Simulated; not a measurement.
# LuP5 (P2_1/m): equation of state and elastic constants

One table from this session's results is given with a row withheld; the runs are named, their logs left out.

Program: an electronic-structure code. Level of theory: DFT r²SCAN, scalar-relativistic, plane waves, PAW. These are calculated values, not measurements.

1 further run of the same task is left out (it didn't finish).

### The starting structure

The structure is monoclinic, space group P2_1/m (No. 11). Conventional cell: a = 4.910 Å, b = 9.293 Å, c = 5.292 Å, α = 90.00°, β = 102.49°, γ = 90.00°. Around Lu (site symmetry m) lie 8 P at 2.87 to 3.01 Å. P (site symmetry m) is surrounded by 2 P at 2.20 Å and 2 Lu at 2.89 to 3.01 Å. P (site symmetry 1) has 4 P at 2.16 to 2.91 Å and 1 Lu at 2.87 Å as nearest neighbours. Around P (site symmetry 1) lie 2 P at 2.16 to 2.21 Å and 2 Lu at 2.92 to 2.95 Å.

Coordinates:

```cif
data_structure
_symmetry_space_group_name_H-M 'P2_1/m'
_symmetry_Int_Tables_number 11
_cell_length_a 4.9101
_cell_length_b 9.2928
_cell_length_c 5.2925
_cell_angle_alpha 90.000
_cell_angle_beta 102.490
_cell_angle_gamma 90.000
_cell_volume 235.77
loop_
_atom_site_label
_atom_site_type_symbol
_atom_site_symmetry_multiplicity
_atom_site_Wyckoff_symbol
_atom_site_fract_x
_atom_site_fract_y
_atom_site_fract_z
_atom_site_occupancy
Lu1 Lu 2 e 0.99969 0.75000 0.34688 1
P1 P 2 e 0.27229 0.75000 0.88936 1
P2 P 4 f 0.61597 0.59340 0.95670 1
P3 P 4 f 0.71627 0.52810 0.59561 1
```

This cell comes from an earlier session at r²SCAN: 19.648 Å³/atom at 0.04 GPa, on a 6×4×6 mesh.

Volume factors to run: 0.980, 1.020, 0.960, 1.040, 1.070.

Set-up of the first run:

input.yaml reads:

```yaml
crystal:
  lattice:
    - [4.8771665029, 0.0, 0.0002367295]
    - [0.0, 9.2304227676, 0.0]
    - [-1.1371476523, 0.0, 5.1325038449]
  atoms:
    - { symbol: Lu, position: [0.9996857263, 0.75, 0.3468804565] }
    - { symbol: Lu, position: [0.0003142737, 0.25, 0.6531195435] }
    - { symbol: P, position: [0.2722915468, 0.75, 0.8893603585] }
    - { symbol: P, position: [0.7277084532, 0.25, 0.1106396415] }
    - { symbol: P, position: [0.6159732039, 0.593402562, 0.9567022251] }
    - { symbol: P, position: [0.3840267961, 0.093402562, 0.0432977749] }
    - { symbol: P, position: [0.3840267961, 0.406597438, 0.0432977749] }
    - { symbol: P, position: [0.6159732039, 0.906597438, 0.9567022251] }
    - { symbol: P, position: [0.7162717135, 0.5281046119, 0.5956079845] }
    - { symbol: P, position: [0.2837282865, 0.0281046119, 0.4043920155] }
    - { symbol: P, position: [0.2837282865, 0.4718953881, 0.4043920155] }
    - { symbol: P, position: [0.7162717135, 0.9718953881, 0.5956079845] }
basis:
  ecutwfc: 500
  ecutrho_ratio: 4
kpoints:
  mp_grid: { grid: [6, 4, 6] }
hamiltonian:
  xc: r2scan
scf:
  occupations: { method: gaussian, width: 0.05 }
output:
  forces: true
  stress: true
  eigenvalues: true
relax:
  f_tol: 0.01
  max_steps: 40
  cell: { stress_tol: 0.1, fix: [volume] }
```

On the command line:

```
dft run input.yaml --threads 4 --pin off --max-ram 8192MiB --backend cpu --events-out ev --progress --plain --runs-dir out
```

Steps of the session up to this table: Volume × 0.980; At 1.020 of the relaxed volume; Scaling the volume by 0.960; Scaling the volume by 1.040; Scaling the volume by 1.070.

One table of the session follows, with a row left open; its other results are not shown here.

It belongs to the step «The fit». 

| volume (Å³/atom) | energy (meV/atom) | pressure (GPa) | gap (eV) |
| --- | --- | --- | --- |
| 18.862 | 7.56 | 3.14 | 0.33 |
| 19.255 | ? | ? | ? |
| 19.648 | 0.00 | 0.04 | 0.37 |
| 20.041 | 1.60 | -1.32 | 0.39 |
| 20.434 | 6.38 | -2.55 | 0.40 |
| 21.023 | 18.85 | -4.19 | 0.41 |

**Question.** Estimate the row for volume (Å³/atom) = 19.255.

Worked estimate for «energy (meV/atom)». A straight line through the neighbours (18.862, 7.56) and (19.648, 0.00) gives 7.56 + (0.00 − 7.56) × (19.255 − 18.862) / (19.648 − 18.862) = 3.78; a parabola fitted to 3 rows on both sides gives 1.99.

**Answer.** energy (meV/atom): 1.87; pressure (GPa): 1.52; gap (eV): 0.35. In «energy (meV/atom)» the line misses by +1.91 and the parabola by +0.12.

Wall time of the runs with 12 atoms in the input, where recorded: r2SCAN single point, 49 s; r2SCAN fixed-volume relaxation (5 runs), 48 to 58 s each; r2SCAN elastic-constant run, 12 min. They ran on 4 threads of AMD EPYC 9R45 (Zen 5). The times give a sense of scale, and aren't a controlled comparison. The hosts were shared with other jobs. The program was a development build.
